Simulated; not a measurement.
HfPd: computed properties

Level of theory: DFT PBE, scalar-relativistic, plane waves, PAW.

Settings: cutoff 420 eV, Γ-centred mesh 12×12×12 on the computed 2-atom cell, Gaussian smearing of 0.10 eV; no spin polarisation.

The structure is relaxed at this level of theory with its symmetry kept. Whether it is the stable form of this composition wasn't checked.

```
CELL_PARAMETERS angstrom
3.33102 0.00000 0.00000
0.00000 3.33102 0.00000
0.00000 0.00000 3.33102
ATOMIC_POSITIONS crystal
Hf 0.00000 0.00000 0.00000
Pd 0.50000 0.50000 0.50000
```

(1) Formation energy from the elements' standard states (uncorrected)?

(2) Density of states at the Fermi level?

(3) Löwdin character within 0.5 eV of the Fermi level?

(4) Bulk modulus?

(5) Its pressure derivative?

(6) Bader charges (e)?

Spin-orbit coupling is left out, which matters for the bands of heavy elements.

Answers

(1) -0.598 eV/atom.

(2) 1.81 states/eV per cell.

(3) Hf 5d 70 %, Pd 4d 17 %, unprojected 10 %.

(4) 148 GPa.

(5) 4.3.

(6) Hf (1 in the cell) 1.46, Pd (1 in the cell) -1.46.

Cost: 9 runs of about 1.1 core-minutes in all, on Intel Xeon Platinum 8375C (Ice Lake) (shared hosts).